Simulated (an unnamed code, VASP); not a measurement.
Fe3Ge in VASP and in the unnamed code

```
CELL_PARAMETERS angstrom
0.00000 2.81688 2.81688
2.81688 0.00000 2.81688
2.81688 2.81688 0.00000
ATOMIC_POSITIONS crystal
Ge 0.00000 0.00000 0.00000
Fe 0.75000 0.75000 0.75000
Fe 0.25000 0.25000 0.25000
Fe 0.50000 0.50000 0.50000
```

The cell comes from a database or a generator and needn't be the stable form of this composition.

Alike in both runs: task single point; functional PBEsol; k mesh 8 × 8 × 8; occupations fermi-dirac, width 0.05 eV; collinear spin.

|  | VASP | unnamed code |
| --- | --- | --- |
| version | VASP 6.6.1 | unnamed code |
| potentials or method | VASP PAW PBE potentials, release 64 (Ge_d, Fe) | unnamed-code PAW |
| plane-wave cutoff (eV) | 520 | 420 |
| valence electrons in the cell | 38 | 62 |

|  | VASP | unnamed code | unnamed code less VASP |
| --- | --- | --- | --- |
| gap on the k mesh at the Fermi level (eV) | none | none | - |
| pressure (GPa) | -0.1 | -0.4 | -0.30 |
| net moment per atom (μB) | 1.26 | 1.26 | -0.002 |
| size of the moment on the site where the two differ most (μB) | 0.07 | 0.04 | -0.025 |

Site moments also hang on the region over which each program counts them. A gap of «none» marks a metal or a gap that the smearing closes. The two sets of potentials don't hold the same shells in valence.

Caveats: the PAW data sets were made with another functional, which shifts forces and pressure a little (VASP); the PAW data sets come from PBE, with cores solved anew for the run's functional, which leaves a small shift of forces and pressure (unnamed code).

Time and hardware:

|  | VASP | unnamed code |
| --- | --- | --- |
| wall time | not given | 7.1 s |
| run on | 1 core | 1 thread |
| processor | AMD EPYC 7R13 (Zen 3) | Intel Xeon at 2.3 GHz |
| launch command | `mpirun -np 1 vasp_std > vasp.out` | `dft run input.yaml --threads 1 --pin off --max-ram 3584MiB --backend cpu --events-out ev --progress --plain --runs-dir out` |

Each time is that of a single run on a host shared with other jobs, which can slow it. A time includes anything else that the run computed. The unnamed code was a development build.
